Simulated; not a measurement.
A plane-wave DFT run (scalar-relativistic PAW potentials unless the input names others): input and command.

```yaml
crystal:
  lattice:
    - [4.0148746592, 5.742e-07, 0.0028258237]
    - [-2.0074368323, 3.4769837349, -0.0028258238]
    - [12.0604283929, -6.9630915792, 19.6548077411]
  atoms:
    - { symbol: As, position: [0.9483857214, 0.0516142786, 0.0257474611] }
    - { symbol: Al, position: [0.1992553449, -0.1992553449, 0.0669034849] }
    - { symbol: As, position: [0.9489753422, 0.0510246578, 0.192171154] }
    - { symbol: Al, position: [0.198613374, -0.198613374, 0.2339381504] }
    - { symbol: As, position: [0.9484288922, 0.0515711078, 0.3591471621] }
    - { symbol: Al, position: [0.1984790136, -0.1984790136, 0.4007054354] }
    - { symbol: As, position: [0.9484507051, 0.0515492949, 0.52583807] }
    - { symbol: Ga, position: [0.1976311836, -0.1976311836, 0.5678372892] }
    - { symbol: As, position: [0.9479877327, 0.0520122673, 0.6926862377] }
    - { symbol: Ga, position: [0.198358102, -0.198358102, 0.7340964489] }
    - { symbol: As, position: [0.9486173936, 0.0513826064, 0.8590048751] }
    - { symbol: Ga, position: [0.1985678943, -0.1985678943, 0.9006279374] }
basis:
  ecutwfc: 500
kpoints:
  mp_grid: { grid: [9, 9, 1] }
hamiltonian:
  xc: r2scan
scf:
  occupations: { method: fermi_dirac, width: 0.3 }
  n_extra_bands: 0
  max_iter: 75
output:
  forces: true
  eigenvalues: true
  stress: true
```

```bash
dft run input.yaml --threads 2 --pin off --max-ram 5120MiB --backend cpu --events-out ev --progress --plain --runs-dir out
```

Problem. What is wrong with this input?

Solution. The program refuses it, because of too few bands (scf.n_extra_bands: not typed → 0). Also changed, but not at fault: scf.occupations: {"method": "gaussian", "width": 0.02} → {"method": "fermi_dirac", "width": 0.3}. With the sound run's settings it is accepted.

Abridged log:
```
Error: inconsistent input (scf.n_extra_bands, scf.occupations.method): n_bands = 69 leaves no empty band above the 69 bands per channel that the deck's 138 electrons occupy, and the occupations search for the Fermi level (a smearing at a finite width, or tetrahedra): a level found among occupied bands alone can fill a metal as an insulator; raise scf.n_extra_bands until at least 70 bands are solved (omitted, it auto-derives to 91) (see scf.n_extra_bands in the input reference)
```

Cost: 1 run of about 0.006 core-minutes, on Intel Xeon Platinum 8259CL (Skylake/Cascade Lake) (shared hosts).